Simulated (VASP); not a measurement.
# GaSb (P6_3mc) in VASP: single point with PBEsol

Aim: the single point of GaSb with PBEsol.

All numbers are computed with VASP 6.6.1; they aren't measurements. Logs are shortened: lines on timing, memory, paths and dates and some standing lists are left out, and cuts for length are marked.

## 1. Starting point

Symmetry: P6_3mc, No. 186, hexagonal system. Conventional cell: a = 4.321 Å, b = 4.321 Å, c = 7.133 Å, α = 90.00°, β = 90.00°, γ = 120.00°. Ga (site symmetry 3m) is surrounded by 4 Sb at 2.65 to 2.66 Å. Sb (site symmetry 3m) has 4 Ga at 2.65 to 2.66 Å as nearest neighbours.

Measurements of this composition are mostly on another form, of space group No. 216.

## 2. Single point, PBEsol

INCAR reads:

```
SYSTEM = GaSb
ALGO     = Fast           ! electronic algorithm
EDIFF    = 1E-6           ! SCF threshold, eV
ENCUT    = 520            ! plane-wave cutoff, eV
GGA      = PS             ! functional
ISIF     = 2              ! what is computed and relaxed
ISMEAR   = 0              ! smearing method
LASPH    = .TRUE.         ! aspherical terms in the spheres
LCHARG   = .TRUE.         ! write CHGCAR
LELF     = .TRUE.         ! ELF
LREAL    = .FALSE.        ! projectors in reciprocal space
LVHAR    = .TRUE.       
LWAVE    = .FALSE.        ! write WAVECAR
NBANDS   = 26             ! bands
NELM     = 100            ! most SCF steps
PREC     = Accurate       ! precision mode
SIGMA    = 0.01           ! smearing width, eV
```

KPOINTS reads:

```
k-points
0
G
  4 4 3
  0 0 0
```

POSCAR reads:

```
GaSb
1.0
    4.3205190000      0.0000000000      0.0000000000
   -2.1602600000      3.7416790000      0.0000000000
    0.0000000000      0.0000000000      7.1329650000
Ga Sb
2 2
Direct
    0.6666666667      0.3333333333      0.5006830000
    0.3333333333      0.6666666667      0.0006830000
    0.6666666667      0.3333333333      0.8742170000
    0.3333333333      0.6666666667      0.3742170000
```

Potentials or basis: VASP PAW PBE potentials, release 64 (Ga_d, Sb).

On the command line:

```bash
$ cat potpaw_PBE.64/Ga_d/POTCAR potpaw_PBE.64/Sb/POTCAR > POTCAR
$ mpirun -np 1 vasp_std > vasp.out
```

OUTCAR:

```text
SYSTEM = GaSb
   EDIFF = 1E-6
   ENCUT = 520
   GGA = PS
   ISIF = 2
   ISMEAR = 0
   LASPH = .TRUE.
   LREAL = .FALSE.
   NELM = 100
   PREC = Accurate

 ion  position               nearest neighbor table
   1  0.667  0.333  0.501-   4 2.65   4 2.65   4 2.65   3 2.66
   2  0.333  0.667  0.001-   3 2.65   3 2.65   3 2.65   4 2.66
   3  0.667  0.333  0.874-   2 2.65   2 2.65   2 2.65   1 2.66
   4  0.333  0.667  0.374-   1 2.65   1 2.65   1 2.65   2 2.66

  LATTYP: Found a hexagonal cell.
 ALAT       =     4.3205190000
 C/A-ratio  =     1.6509509621

  Lattice vectors:

 A1 = (   4.3205190000,   0.0000000000,   0.0000000000)
 A2 = (  -2.1602600000,   3.7416790000,   0.0000000000)
 A3 = (   0.0000000000,   0.0000000000,   7.1329650000)

Analysis of symmetry for initial positions (statically):
=====================================================================
 Subroutine PRICEL returns:
 Original cell was already a primitive cell.

 Routine SETGRP: Setting up the symmetry group for a
 hexagonal supercell.

 Subroutine GETGRP returns: Found 12 space group operations
 (whereof  6 operations were pure point group operations)
 out of a pool of 24 trial point group operations.

The static configuration has the point symmetry C_3v.
 The point group associated with its full space group is C_6v.

Analysis of symmetry for dynamics (positions and initial velocities):
=====================================================================
 Subroutine PRICEL returns:
 Original cell was already a primitive cell.

 Routine SETGRP: Setting up the symmetry group for a
 hexagonal supercell.

 Subroutine GETGRP returns: Found 12 space group operations
 (whereof  6 operations were pure point group operations)
 out of a pool of 24 trial point group operations.

The dynamic configuration has the point symmetry C_3v.
 The point group associated with its full space group is C_6v.

 Subroutine INISYM returns: Found 12 space group operations
 (whereof  6 operations are pure point group operations),
 and found     1 'primitive' translations

----------------------------------------------------------------------------------------

                                     Primitive cell

  volume of cell :     115.3115

  direct lattice vectors                    reciprocal lattice vectors
     4.320519000  0.000000000  0.000000000     0.231453675  0.133629880  0.000000000
    -2.160260000  3.741679000  0.000000000     0.000000000  0.267259698  0.000000000
     0.000000000  0.000000000  7.132965000     0.000000000  0.000000000  0.140194155

  length of vectors
     4.320519000  4.320519067  7.132965000     0.267259702  0.267259698  0.140194155

  position of ions in fractional coordinates (direct lattice)
     0.666666667  0.333333333  0.500683000
     0.333333333  0.666666667  0.000683000
     0.666666667  0.333333333  0.874217000
     0.333333333  0.666666667  0.374217000

  ion indices of the primitive-cell ions
   primitive index   ion index
                 1           1
                 2           2
                 3           3
                 4           4

----------------------------------------------------------------------------------------

 KPOINTS: k-points

Automatic generation of k-mesh.
 Grid dimensions read from file:
 generate k-points for:    4    4    3

 Generating k-lattice:

  Cartesian coordinates                     Fractional coordinates (reciprocal lattice)
     0.057863419  0.033407470  0.000000000     0.250000000  0.000000000  0.000000000
     0.000000000  0.066814925  0.000000000     0.000000000  0.250000000  0.000000000
     0.000000000  0.000000000  0.046731385     0.000000000  0.000000000  0.333333333

  Length of vectors
     0.066814926  0.066814925  0.046731385

  Shift w.r.t. Gamma in fractional coordinates (k-lattice)
     0.000000000  0.000000000  0.000000000

 Subroutine IBZKPT returns following result:
 ===========================================

 Found      8 irreducible k-points:

 Following reciprocal coordinates:
            Coordinates               Weight
  0.000000  0.000000  0.000000      1.000000
  0.250000  0.000000  0.000000      6.000000
  0.500000  0.000000  0.000000      3.000000
  0.250000  0.250000  0.000000      6.000000
  0.000000  0.000000  0.333333      2.000000
  0.250000  0.000000  0.333333     12.000000
  0.500000  0.000000  0.333333      6.000000
  0.250000  0.250000  0.333333     12.000000
   k-points           NKPTS =      8   k-points in BZ     NKDIM =      8   number of bands    NBANDS=     26
   number of dos      NEDOS =    301   number of ions     NIONS =      4
   total plane-waves  NPLWV =  55296
   dimension x,y,z NGX =    32 NGY =   32 NGZ =   54
   dimension x,y,z NGXF=    64 NGYF=   64 NGZF=  108
   ions per type =               2   2
   NGX,Y,Z   is equivalent  to a cutoff of  12.31, 12.31, 12.59 a.u.
   NGXF,Y,Z  is equivalent  to a cutoff of  24.63, 24.63, 25.17 a.u.
 SYSTEM =  GaSb
   PREC   = accura    normal or accurate (medium, high low for compatibility)
   ISTART =      0    job   : 0-new  1-cont  2-samecut
   ICHARG =      2    charge: 1-file 2-atom 10-const
   ISPIN  =      1    spin polarized calculation?
   LNONCOLLINEAR =      F non collinear calculations
   LSORBIT =      F    spin-orbit coupling
   LASPH  =      T    aspherical Exc in radial PAW
   ENCUT  =  520.0 eV  38.22 Ry    6.18 a.u.   8.03  8.03 13.26*2*pi/ulx,y,z
   NELM   =    100;   NELMIN=  2; NELMDL= -5     # of ELM steps
   EDIFF  = 0.1E-05   stopping-criterion for ELM
   LREAL  =      F    real-space projection
   EDIFFG = 0.1E-04   stopping-criterion for IOM
   NSW    =      0    number of steps for IOM
   IBRION =     -1    ionic relax: 0-MD 1-quasi-New 2-CG
   NFREE  =      0    steps in history (QN), initial steepest desc. (CG)
   ISIF   =      2    stress and relaxation
   ISYM   =      2    0-nonsym 1-usesym 2-fastsym
   POTIM  = 0.5000    time-step for ionic-motion
   TEBEG  =    0.0;   TEEND  =   0.0 temperature during run
   PSTRESS=    0.0 pullay stress
   NELECT =      36.0000    total number of electrons
   NUPDOWN=      -1.0000    fix difference up-down
   EMIN   =  10.00;   EMAX   =-10.00  energy-range for DOS
   EFERMI =   0.00;   METHOD = LEGACY
   ISMEAR =     0;   SIGMA  =   0.01  broadening in eV -4-tet -1-fermi 0-gaus
   EFERMI_NEDOS =   21; number of points for ismear=-14 and -15
   IALGO  =     68    algorithm
   IMIX   =      4    mixing-type and parameters
     AMIX     =   0.40;   BMIX     =  1.00
     AMIX_MAG =   1.60;   BMIX_MAG =  1.00
  volume/ion in A,a.u.               =      28.83       194.54
  Fermi-wavevector in a.u.,A,eV,Ry     =   1.110584  2.098700 16.781388  1.233397
  Thomas-Fermi vector in A             =   2.247137
   LORBIT       =      0    0 simple, 1 ext, 2 COOP (PROOUT), +10 PAW based schemes
   GGA     = PS    functional components
   LHFCALC =     F    Hartree Fock is set to
   AEXX    =    0.0000 exact exchange contribution
   IVDW    =     0    specifies the selected vdW correction
   LEPSILON=     F    determine dielectric tensor
   LRPA    =     F    only Hartree local field effects (RPA)
 non-spin polarized calculation
 RMM-DIIS sequential band-by-band and
 Gauss-broadening in eV      SIGMA  =   0.01
  energy-cutoff  :      520.00
  volume of cell :      115.31
 maximum number of plane-waves:      3120
   NGX = 17   NGY = 17   NGZ = 27

 number of electron      36.0000004 magnetization

 Free energy of the ion-electron system (eV)
  ---------------------------------------------------
  ext. energy  EPLUGINS =         0.00000000
  ---------------------------------------------------
  free energy    TOTEN  =       -16.04391310 eV

  energy without entropy =      -16.04367802  energy(sigma->0) =      -16.04379556

 E-fermi :   4.7934     XC(G=0):  -9.2150

 val. band max:        4.7933581599   @ k =   0.0000   0.0000   0.0000
 cond. band min:       4.7933594257   @ k =   0.0000   0.0000   0.0000
 fundamental gap:      0.0000012658
 Fermi energy:         4.7933587928

 k-point     1 :       0.0000    0.0000    0.0000
  band No.  band energies     occupation
      1     -10.3423      2.00000
      2     -10.3158      2.00000
      3     -10.3097      2.00000
      4     -10.3097      2.00000
      5     -10.3016      2.00000
      6     -10.3016      2.00000
[... 18 lines left out ...]
     25       9.1148      0.00000
     26      10.2003      0.00000

 k-point     2 :       0.2500    0.0000    0.0000
  band No.  band energies     occupation
      1     -10.3495      2.00000
      2     -10.3256      2.00000
      3     -10.3095      2.00000
      4     -10.3048      2.00000
      5     -10.2960      2.00000
      6     -10.2949      2.00000
[... 18 lines left out ...]
     25      10.7290      0.00000
     26      11.0828      0.00000

 k-point     3 :       0.5000    0.0000    0.0000
  band No.  band energies     occupation
      1     -10.3559      2.00000
      2     -10.3413      2.00000
      3     -10.3041      2.00000
      4     -10.3013      2.00000
      5     -10.2904      2.00000
      6     -10.2891      2.00000
[... 18 lines left out ...]
     25      11.5718      0.00000
     26      11.8574      0.00000

 k-point     4 :       0.2500    0.2500    0.0000
  band No.  band energies     occupation
      1     -10.3525      2.00000
      2     -10.3412      2.00000
      3     -10.3034      2.00000
      4     -10.3012      2.00000
      5     -10.2930      2.00000
      6     -10.2904      2.00000
[... 18 lines left out ...]
     25      10.3629      0.00000
     26      11.0421      0.00000

 k-point     5 :       0.0000    0.0000    0.3333
  band No.  band energies     occupation
      1     -10.3357      2.00000
      2     -10.3224      2.00000
      3     -10.3079      2.00000
      4     -10.3079      2.00000
      5     -10.3039      2.00000
      6     -10.3039      2.00000
[... 18 lines left out ...]
     25       8.5685      0.00000
     26      10.8493      0.00000

 k-point     6 :       0.2500    0.0000    0.3333
  band No.  band energies     occupation
      1     -10.3440      2.00000
      2     -10.3323      2.00000
      3     -10.3055      2.00000
      4     -10.3024      2.00000
      5     -10.2991      2.00000
      6     -10.2974      2.00000
[... 18 lines left out ...]
     25      10.2901      0.00000
     26      10.5747      0.00000

 k-point     7 :       0.5000    0.0000    0.3333
  band No.  band energies     occupation
      1     -10.3519      2.00000
      2     -10.3445      2.00000
      3     -10.3017      2.00000
      4     -10.2981      2.00000
      5     -10.2950      2.00000
      6     -10.2920      2.00000
[... 18 lines left out ...]
     25      11.6153      0.00000
     26      12.9317      0.00000

 k-point     8 :       0.2500    0.2500    0.3333
  band No.  band energies     occupation
      1     -10.3491      2.00000
      2     -10.3433      2.00000
      3     -10.3004      2.00000
      4     -10.3000      2.00000
      5     -10.2959      2.00000
      6     -10.2932      2.00000
[... 18 lines left out ...]
     25      10.2023      0.00000
     26      10.7095      0.00000

------------------------ aborting loop because EDIFF is reached ----------------------------------------

  FORCE on cell =-STRESS in cart. coord.  units (eV):
  Direction    XX          YY          ZZ          XY          YZ          ZX
  --------------------------------------------------------------------------------------
  -------------------------------------------------------------------------------------
  Total        0.1808749      0.1808749     -0.4178286     -0.0000000      0.0000000      0.0000000
  in kB        2.5131380      2.5131377     -5.8054538     -0.0000003      0.0000000      0.0000000
  external PRESSURE =      -0.2597260 kB  Pullay stress =       0.0000000 kB

 VOLUME and BASIS-vectors are now :
 -----------------------------------------------------------------------------
  energy-cutoff  :      520.00
  volume of cell :      115.31
      direct lattice vectors                 reciprocal lattice vectors
     4.320519000  0.000000000  0.000000000     0.231453675  0.133629880  0.000000000
    -2.160260000  3.741679000  0.000000000     0.000000000  0.267259698  0.000000000
     0.000000000  0.000000000  7.132965000     0.000000000  0.000000000  0.140194155

 POSITION                                       TOTAL-FORCE (eV/Angst)
 -----------------------------------------------------------------------------------
      2.16026      1.24723      3.57135        -0.000000      0.000000      0.037194
     -0.00000      2.49445      0.00487         0.000000     -0.000000      0.037194
      2.16026      1.24723      6.23576         0.000000      0.000000     -0.037194
     -0.00000      2.49445      2.66928        -0.000000      0.000000     -0.037194
 -----------------------------------------------------------------------------------
    total drift:                               -0.000000     -0.000000      0.001323

  FREE ENERGIE OF THE ION-ELECTRON SYSTEM (eV)
  ---------------------------------------------------
  free  energy   TOTEN  =       -16.0439130968 eV

  energy  without entropy=      -16.0436780178  energy(sigma->0) =      -16.04379556
```

Run time: 50 s. Hardware: 1 thread of Intel Xeon Platinum 8375C at 2.90GHz (Ice Lake), shared host; peak memory 0.22 GiB.

What came out:

```yaml
Free_energy: -16.0439 eV
Pressure: 0.0 GPa
Largest_force: 0.037 eV/Å
Band_gap_on_the_k_mesh: none (metal or under the smearing width)
```

Forces on the atoms (eV/Å):
```
Ga   0.000  0.000  0.037
Ga   0.000  0.000  0.037
Sb   0.000  0.000 -0.037
Sb   0.000  0.000 -0.037
```

Caveat: the k mesh is coarse (spacing up to 0.42 Å⁻¹), so the values aren't converged; the PAW data sets were made with another functional, which shifts forces and pressure a little. Spin-orbit coupling is left out, which matters for the levels of Sb.
